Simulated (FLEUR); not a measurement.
# MgTe (Fm-3m) in FLEUR: notebook

The runs below take MgTe through equation of state, with PBE.

Program: FLEUR MaX-R8.1 (later development tree). These are calculated values, not measurements. Logs are shortened: lines on timing, memory, paths and dates and some standing lists are left out, and cuts for length are marked.

### Step 1. The structure

The structure is cubic, space group Fm-3m (No. 225). The conventional cell has a = 5.945 Å, b = 5.945 Å, c = 5.945 Å, α = 90.00°, β = 90.00°, γ = 90.00°. Around Te (site symmetry m-3m) lie 6 Mg at 2.97 Å. Mg (site symmetry m-3m) has 6 Te at 2.97 Å as nearest neighbours.

The cell comes from a database or a generator and needn't be the stable form of this composition.

### Step 2. Equation of state, PBE, 24.69 Å³/atom (volume scaled by 0.94)

Input file inp.xml:

```xml
<?xml version="1.0" encoding="UTF-8" standalone="no"?>
<fleurInput fleurInputVersion="0.39">
   <comment>
      MgTe                                                                                                
   </comment>
   <calculationSetup>
      <cutoffs Kmax="3.8" Gmax="11.8" GmaxXC="11.8" numbands="0"/>
      <scfLoop itmax="60" minDistance="0.00001" maxIterBroyd="15" imix="Anderson" alpha="0.05" precondParam="0.0" spinf="2.0" sdNocoIR="T"/>
      <coreElectrons ctail="T" frcor="F" kcrel="0" coretail_lmax="0"/>
      <xcFunctional name="pbe" relativisticCorrections="F"/>
      <magnetism jspins="1"/>
      <soc l_soc="F" theta="0.0" phi="0.0" spav="F"/>
      <expertModes spex="0" secvar="F"/>
      <geometryOptimization l_f="F" forcealpha="1.0" forcemix="BFGS" epsdisp="0.0005" epsforce="0.0002"/>
      <ldaU l_linMix="F" mixParam="0.05" spinf="1.0"/>
   </calculationSetup>
   <cell>
      <bzIntegration valenceElectrons="32.0" mode="hist" fermiSmearingEnergy="0.00183747">
         <kPointListSelection listName="default-1"/>
         <!-- k-points included here -->
         <xi:include xmlns:xi="http://www.w3.org/2001/XInclude" href="kpts.xml"> </xi:include>
      </bzIntegration>
      <!-- symmetry operations included here -->
      <xi:include xmlns:xi="http://www.w3.org/2001/XInclude" href="sym.xml"> </xi:include>
      <bulkLattice scale="0.9795861087">
         <bravaisMatrix>
            <row-1>    0.0000000000000000     5.6170128998701641     5.6170128998701641</row-1>
            <row-2>    5.6170128998701641     0.0000000000000000     5.6170128998701641</row-2>
            <row-3>    5.6170128998701641     5.6170128998701641     0.0000000000000000</row-3>
         </bravaisMatrix>
      </bulkLattice>
   </cell>
   <atomSpecies>
      <species name="Tellurium (Te)" element="Te" atomicNumber="52">
         <mtSphere radius="2.66" gridPoints="879" logIncrement="0.015"/>
         <atomicCutoffs lmax="11" lnonsphr="8"/>
         <electronConfig flipSpins="F">
            <coreConfig>(1s1/2) (2s1/2) (2p1/2) (2p3/2) (3s1/2) (3p1/2) (3p3/2) (4s1/2) (3d3/2) (3d5/2)</coreConfig>
            <valenceConfig>(4p1/2) (4p3/2) (5s1/2) (4d3/2) (4d5/2) (5p1/2) (5p3/2)</valenceConfig>
            <stateOccupation state="(5p1/2)" spinUp="0.666667" spinDown="0.666667"/>
            <stateOccupation state="(5p3/2)" spinUp="1.333333" spinDown="1.333333"/>
         </electronConfig>
         <energyParameters s="5" p="5" d="5" f="4"/>
         <lo type="SCLO" l="1" n="4" eDeriv="0"/>
         <lo type="SCLO" l="1" n="4" eDeriv="1"/>
         <lo type="SCLO" l="2" n="4" eDeriv="0"/>
         <lo type="SCLO" l="2" n="4" eDeriv="1"/>
         <lo type="SCLO" l="0" n="5" eDeriv="2"/>
         <lo type="SCLO" l="3" n="4" eDeriv="2"/>
      </species>
      <species name="Magnesium (Mg)" element="Mg" atomicNumber="12">
         <mtSphere radius="2.29" gridPoints="781" logIncrement="0.015"/>
         <atomicCutoffs lmax="9" lnonsphr="7"/>
         <electronConfig flipSpins="F">
            <coreConfig>(1s1/2)</coreConfig>
            <valenceConfig>(2s1/2) (2p1/2) (2p3/2) (3s1/2)</valenceConfig>
         </electronConfig>
         <energyParameters s="3" p="2" d="3" f="4"/>
         <lo type="SCLO" l="0" n="2" eDeriv="0"/>
         <lo type="HELO" l="1" n="3" eDeriv="0"/>
         <lo type="HELO" l="1" n="3" eDeriv="1"/>
         <lo type="SCLO" l="2" n="3" eDeriv="2"/>
         <lo type="SCLO" l="3" n="4" eDeriv="2"/>
      </species>
   </atomSpecies>
   <atomGroups>
      <atomGroup species="Tellurium (Te)">
         <relPos label="                   1">1.000/2.000 1.000/2.000 1.000/2.000</relPos>
         <force calculate="T" relaxXYZ="TTT"/>
      </atomGroup>
      <atomGroup species="Magnesium (Mg)">
         <relPos label="                   2">.0000000000 .0000000000 .0000000000</relPos>
         <force calculate="T" relaxXYZ="TTT"/>
      </atomGroup>
   </atomGroups>
   <output dos="F" band="F" slice="F">
      <checks vchk="F" cdinf="F"/>
      <bandDOS minEnergy="-.5*Htr" maxEnergy="0.5*Htr" sigma="0.015" storeEVData="T"/>
      <vacuumDOS vacdos="F" integ="F" star="F" nstars="0" locx1="0.0" locy1="0.0" locx2="0.0" locy2="0.0" nstm="0" tworkf="0.0"/>
      <unfoldingBand unfoldBand="F" supercellX="1" supercellY="1" supercellZ="1"/>
      <plotting iplot="0" polar="F">
         <plot TwoD="T" vec1="  1.0  0.0  0.0" vec2="  0.0  1.0  0.0" vec3="  0.0  0.0  1.0" zero="  0.0  0.0  0.0" file="plot"/>
      </plotting>
      <chargeDensitySlicing numkpt="0" minEigenval="0.0" maxEigenval="0.0" nnne="0" pallst="F"/>
      <specialOutput eonly="F"/>
      <moessbauerParams electricFieldGradient="T" isomerShift="T" coreHyperfine="T" valenceHyperfine="T"/>
      <magneticCircularDichroism mcd="F" energyLo="-10.0" energyUp="0.0"/>
   </output>
  <!-- We include the file relax.xml here to enable relaxations (see documentation) -->
  <xi:include xmlns:xi="http://www.w3.org/2001/XInclude" href="relax.xml"> <xi:fallback/> </xi:include>
</fleurInput>
```

Potentials or basis: all-electron, FLAPW.

Started as:

```
$ inpgen -f crystal.txt -profile fastHighL
$ # inp.xml edited to the form shown
$ fleur_MPI
```

The program printed:

```text
Welcome to FLEUR        (www.flapw.de)
      MaX-Release 8.1          (www.max-centre.eu)

 ========== k-point set info ==========
 Selected k-point list: default-1
 k-point list type: mesh
 8 x 8 x 8
 Number of k points: 29

 ------------Calculation Setup---------------------------
 Number of MPI-tasks      :            1
 Number of PE/node        :            1
 Number of OMP-threads    :            1
 Most efficient MPI parallelization for:
           1          29
 Additional eigenvalue parallelization possible
 Number of basis functions:          415
 Approximate size of matrices (H+S) per k-point:         0.003 GB
 --------------------------------------------------------
 Iteration:     1   Distance:       5.14256740 me/bohr^3
 Iteration:     2   Distance:       4.82428815 me/bohr^3
 Iteration:     3   Distance:       1.85614045 me/bohr^3
 Iteration:     4   Distance:       0.72797782 me/bohr^3
 Iteration:     5   Distance:       0.63916108 me/bohr^3
 Iteration:     6   Distance:       0.08702355 me/bohr^3
 Iteration:     7   Distance:       0.10438000 me/bohr^3
 Iteration:     8   Distance:       0.01899644 me/bohr^3
 Iteration:     9   Distance:       0.00521250 me/bohr^3
 Iteration:    10   Distance:       0.00365089 me/bohr^3
 Iteration:    11   Distance:       0.00050288 me/bohr^3
 Iteration:    12   Distance:       0.00020877 me/bohr^3
 Iteration:    13   Distance:       0.00003190 me/bohr^3
 Iteration:    14   Distance:       0.00000220 me/bohr^3

 ********************************************************************
 Run finished successfully
 Stop message:
   all done
 ********************************************************************
```

out.xml (last iteration):

```text
<iteration numberForCurrentRun="   14" overallNumber="   14">
         <energyParameters units="Htr">
            <atomicEP atomType="1" spin="1" branch="5s" branchLowest="-5.61" branchHighest="0.30" value="-0.1838627569"/>
            <atomicEP atomType="1" spin="1" branch="5p" branchLowest="-3.77" branchHighest="0.93" value="0.1067923780"/>
            <atomicEP atomType="1" spin="1" branch="5d" branchLowest="-1.09" branchHighest="2.02" value="0.3481540104"/>
            <atomicEP atomType="1" spin="1" branch="4f" branchLowest="-9.99" branchHighest="1.53" value="0.5057455384"/>
            <loAtomicEP atomType="1" spin="1" branch="4p" branchLowest="-29.08" branchHighest="-3.77" value="-3.7867925749"/>
            <loAtomicEP atomType="1" spin="1" branch="4p" branchLowest="-29.08" branchHighest="-3.77" value="-3.7867925749"/>
            <loAtomicEP atomType="1" spin="1" branch="4d" branchLowest="-20.13" branchHighest="-1.09" value="-1.1025198741"/>
            <loAtomicEP atomType="1" spin="1" branch="4d" branchLowest="-20.13" branchHighest="-1.09" value="-1.1025198741"/>
            <loAtomicEP atomType="1" spin="1" branch="5s" branchLowest="-5.61" branchHighest="0.30" value="-0.1838627569"/>
            <loAtomicEP atomType="1" spin="1" branch="4f" branchLowest="-9.99" branchHighest="1.53" value="0.5057461178"/>
            <atomicEP atomType="2" spin="1" branch="3s" branchLowest="-2.58" branchHighest="1.59" value="0.1263818562"/>
            <atomicEP atomType="2" spin="1" branch="2p" branchLowest="-9.99" branchHighest="-1.35" value="-1.3586779200"/>
            <atomicEP atomType="2" spin="1" branch="3d" branchLowest="-9.99" branchHighest="2.11" value="0.4158747617"/>
            <atomicEP atomType="2" spin="1" branch="4f" branchLowest="-9.99" branchHighest="3.93" value="0.5809622457"/>
            <loAtomicEP atomType="2" spin="1" branch="2s" branchLowest="-45.94" branchHighest="-2.58" value="-2.5838541007"/>
            <heloAtomicEP atomType="2" spin="1" branch="3p" branchLowest="1.22" branchHighest="1.22" value="1.2193986930"/>
            <heloAtomicEP atomType="2" spin="1" branch="3p" branchLowest="1.22" branchHighest="1.22" value="1.2193986930"/>
            <loAtomicEP atomType="2" spin="1" branch="3d" branchLowest="-9.99" branchHighest="2.11" value="0.4158750239"/>
            <loAtomicEP atomType="2" spin="1" branch="4f" branchLowest="-9.99" branchHighest="3.93" value="0.5809642554"/>
         </energyParameters>
         <eigenvalues>
            <eigenvaluesAt spin="1" ikpt="1" k_x="0.00000000" k_y="0.00000000" k_z="0.00000000">
                      -3.7752385033       -3.7752385033       -3.7752385033       -2.5838477389       -1.3621415639
                      -1.3621415639       -1.3621415639       -1.1059779976       -1.1059779976       -1.1054790295
                      -1.1054790295       -1.1054790295       -0.2227415645        0.2106539705        0.2106539705
                       0.2106539705        0.3065161913        0.4302946724        0.4302946724        0.4302946724
                       0.5190050832        0.5190050832        0.5261769215        0.5261769215        0.5261769215
            </eigenvaluesAt>
            <eigenvaluesAt spin="1" ikpt="2" k_x="0.00000000" k_y="0.00000000" k_z="0.12500000">
                      -3.7752383278       -3.7752382878       -3.7752382878       -2.5838469464       -1.3621449085
[... 52 lines left out ...]
               <shell n="1" l="0" isomerShift="201660.27004"/>
               <shell n="2" l="0" isomerShift="24008.75910"/>
               <shell n="2" l="1" isomerShift="632.50896"/>
               <shell n="3" l="0" isomerShift="4745.10515"/>
               <shell n="3" l="1" isomerShift="135.56001"/>
               <shell n="4" l="0" isomerShift="996.00476"/>
               <shell n="3" l="2" isomerShift="0.00003"/>
            </coreIsomerShift>
            <coreIsomerShift atomType="2" isTotal="1089.22002">
               <shell n="1" l="0" isomerShift="1089.22002"/>
            </coreIsomerShift>
            <isomerShift atomType="1" nucleusRadius="0.0001189" averageDensity="232290.80533"/>
            <isomerShift atomType="2" nucleusRadius="0.0000684" averageDensity="1160.58175"/>
            <electricFieldGradient atomType="1" VXX="0.00000" VYY="0.00000" VZZ="0.00000" asymParam="0.00000">
            </electricFieldGradient>
            <electricFieldGradient atomType="2" VXX="0.00000" VYY="0.00000" VZZ="0.00000" asymParam="0.00000">
            </electricFieldGradient>
         </moessbauerParams>
         <totalEnergy                                    value="    -6997.2336010460" units="Htr">
            <sumOfEigenvalues                            value="    -4231.7203837220">
               <coreElectrons value="-4185.0507927087"/>
               <valenceElectrons value="-46.6695910133"/>
            </sumOfEigenvalues>
            <densityCoulombPotentialIntegral value="-11367.8879665703"/>
            <densityEffectivePotentialIntegral value="-11619.1553870424"/>
            <chargeDenXCDenIntegral value="-192.6860524326"/>
            <FockExchangeEnergyValence value="0.0000000000"/>
            <FockExchangeEnergyCore value="0.0000000000"/>
            <atomTypeDependentContributions atomType="1">
               <electronNucleiInteractionDifferentMTs value="8243.9354223476"/>
               <MadelungTerm value="-21.8545772697"/>
            </atomTypeDependentContributions>
            <atomTypeDependentContributions atomType="2">
               <electronNucleiInteractionDifferentMTs value="237.4642664834"/>
               <MadelungTerm value="-4.7843025479"/>
            </atomTypeDependentContributions>
            <tkbTimesEntropy value="0.0000039250"/>
            <freeEnergy value="-6997.2336049710"/>
            <extrapolationTo0K value="-6997.2336030085"/>
         </totalEnergy>
         <densityConvergence units="me/bohr^3">
            <chargeDensity spin="1" distance="0.0000021986"/>
         </densityConvergence>
      </iteration>
```

Wall time 25 s (1 thread of Arm Neoverse V2, shared host); peak memory 0.07 GiB.

What came out:

```
Free energy                                           : -190404.4263 eV
Band gap on the k mesh                                : 0.49 eV, indirect (least direct gap 2.47 eV)
Valence electrons inside the program's atomic spheres : Te 20.33; Mg 8.51 (radii Te 2.66, Mg 2.29 bohr)
```

Caveat: the plane-wave cutoff is short for the semicore states, which can make moduli rough; spin-orbit coupling is left out, which moves the levels of the heavy elements.

### Step 3. Equation of state, PBE, 25.21 Å³/atom (volume scaled by 0.96)

Changes to inp.xml since step 2:

```diff
@@ -24,3 +24,3 @@
       <xi:include xmlns:xi="http://www.w3.org/2001/XInclude" href="sym.xml"> </xi:include>
-      <bulkLattice scale="0.9795861087">
+      <bulkLattice scale="0.9864848297">
          <bravaisMatrix>
```

Potentials or basis: all-electron, FLAPW.

Started as:

```
$ inpgen -f crystal.txt -profile fastHighL
$ # inp.xml edited to the form shown
$ fleur_MPI
```

Run time: 25 s. Hardware: 1 thread of Arm Neoverse V2, shared host; peak memory 0.07 GiB.

It converged, with:

| Quantity | Value |
| --- | --- |
| Free energy | -190404.4496 eV |
| Band gap on the k mesh | 0.47 eV, indirect (least direct gap 2.40 eV) |
| Valence electrons inside the program's atomic spheres | Te 20.31; Mg 8.50 (radii Te 2.66, Mg 2.29 bohr) |

Caveat: the plane-wave cutoff is short for the semicore states, which can make moduli rough; spin-orbit coupling is left out, which moves the levels of the heavy elements.

### Step 4. Equation of state, PBE, 25.74 Å³/atom (volume scaled by 0.98)

Changes to inp.xml since step 3:

```diff
@@ -24,3 +24,3 @@
       <xi:include xmlns:xi="http://www.w3.org/2001/XInclude" href="sym.xml"> </xi:include>
-      <bulkLattice scale="0.9864848297">
+      <bulkLattice scale="0.9932883884">
          <bravaisMatrix>
```

Started as:

```
$ inpgen -f crystal.txt -profile fastHighL
$ # inp.xml edited to the form shown
$ fleur_MPI
```

Run time: 26 s. Hardware: 1 thread of Arm Neoverse V2, shared host; peak memory 0.07 GiB.

The run converged. Its results:

* Free energy: -190404.4648 eV
* Band gap on the k mesh: 0.46 eV, indirect (least direct gap 2.33 eV)
* Valence electrons inside the program's atomic spheres: Te 20.29; Mg 8.49 (radii Te 2.66, Mg 2.29 bohr)

Caveat: the plane-wave cutoff is short for the semicore states, which can make moduli rough; spin-orbit coupling is left out, which moves the levels of the heavy elements.

### Step 5. Equation of state, PBE, 26.26 Å³/atom

Changes to inp.xml since step 4:

```diff
@@ -24,3 +24,3 @@
       <xi:include xmlns:xi="http://www.w3.org/2001/XInclude" href="sym.xml"> </xi:include>
-      <bulkLattice scale="0.9932883884">
+      <bulkLattice scale="1.0000000000">
          <bravaisMatrix>
```

Started as:

```
$ inpgen -f crystal.txt -profile fastHighL
$ # inp.xml edited to the form shown
$ fleur_MPI
```

Wall time 26 s (1 thread of Arm Neoverse V2, shared host); peak memory 0.07 GiB.

Results (log left out):

| Property | Result |
| --- | --- |
| Free energy | -190404.4731 eV |
| Band gap on the k mesh | 0.45 eV, indirect (least direct gap 2.20 eV) |
| Valence electrons inside the program's atomic spheres | Te 20.28; Mg 8.47 (radii Te 2.66, Mg 2.29 bohr) |

Caveat: the plane-wave cutoff is short for the semicore states, which can make moduli rough; spin-orbit coupling is left out, which moves the levels of the heavy elements.

### Step 6. Equation of state, PBE, 26.79 Å³/atom (volume scaled by 1.02)

Changes to inp.xml since step 5:

```diff
@@ -24,3 +24,3 @@
       <xi:include xmlns:xi="http://www.w3.org/2001/XInclude" href="sym.xml"> </xi:include>
-      <bulkLattice scale="1.0000000000">
+      <bulkLattice scale="1.0066227096">
          <bravaisMatrix>
```

Potentials or basis: all-electron, FLAPW.

Started as:

```
$ inpgen -f crystal.txt -profile fastHighL
$ # inp.xml edited to the form shown
$ fleur_MPI
```

It took 27 s on 1 thread of Arm Neoverse V2, shared host; peak memory 0.07 GiB.

The run converged. Its results:

| Property | Result |
| --- | --- |
| Free energy | -190404.4747 eV |
| Band gap on the k mesh | 0.44 eV, indirect (least direct gap 2.07 eV) |
| Valence electrons inside the program's atomic spheres | Te 20.26; Mg 8.46 (radii Te 2.66, Mg 2.29 bohr) |

Caveat: the plane-wave cutoff is short for the semicore states, which can make moduli rough; spin-orbit coupling is left out, which moves the levels of the heavy elements.

### Step 7. Equation of state, PBE, 27.31 Å³/atom (volume scaled by 1.04)

Changes to inp.xml since step 6:

```diff
@@ -24,3 +24,3 @@
       <xi:include xmlns:xi="http://www.w3.org/2001/XInclude" href="sym.xml"> </xi:include>
-      <bulkLattice scale="1.0066227096">
+      <bulkLattice scale="1.0131594038">
          <bravaisMatrix>
```

Started as:

```
$ inpgen -f crystal.txt -profile fastHighL
$ # inp.xml edited to the form shown
$ fleur_MPI
```

It took 27 s on 1 thread of Arm Neoverse V2, shared host; peak memory 0.07 GiB.

The run converged. Its results:

| Item | Value |
| --- | --- |
| Free energy | -190404.4706 eV |
| Band gap on the k mesh | 0.43 eV, indirect (least direct gap 1.95 eV) |
| Valence electrons inside the program's atomic spheres | Te 20.25; Mg 8.45 (radii Te 2.66, Mg 2.29 bohr) |

Caveat: the plane-wave cutoff is short for the semicore states, which can make moduli rough; spin-orbit coupling is left out, which moves the levels of the heavy elements.

### Step 8. Equation of state, PBE, 27.84 Å³/atom (volume scaled by 1.06)

Changes to inp.xml since step 7:

```diff
@@ -24,3 +24,3 @@
       <xi:include xmlns:xi="http://www.w3.org/2001/XInclude" href="sym.xml"> </xi:include>
-      <bulkLattice scale="1.0131594038">
+      <bulkLattice scale="1.0196128224">
          <bravaisMatrix>
```

Started as:

```
$ inpgen -f crystal.txt -profile fastHighL
$ # inp.xml edited to the form shown
$ fleur_MPI
```

Wall time 28 s (1 thread of Arm Neoverse V2, shared host); peak memory 0.07 GiB.

Results (log left out):

```yaml
Free_energy: -190404.4612 eV
Band_gap_on_the_k_mesh: 0.42 eV, indirect (least direct gap 1.84 eV)
Valence_electrons_inside_the_program's_atomic_spheres: Te 20.24; Mg 8.44 (radii Te 2.66, Mg 2.29 bohr)
```

Caveat: the plane-wave cutoff is short for the semicore states, which can make moduli rough; spin-orbit coupling is left out, which moves the levels of the heavy elements.

### Step 9. Equation of state, PBE

Potentials or basis: all-electron, FLAPW.

No new run: the results of the series are fitted here.

What came out:

```yaml
Equilibrium_volume: 26.67 Å³/atom
Bulk_modulus: 46 GPa
```

Energy against volume, from the lowest point:
```
volume (Å³/atom)  energy (meV/atom)
          24.686              24.22
          25.211              12.55
          25.736               4.94
          26.262               0.83
          26.787               0.00
          27.312               2.05
          27.837               6.76
```

Caveat: the plane-wave cutoff is short for the semicore states, which can make moduli rough.
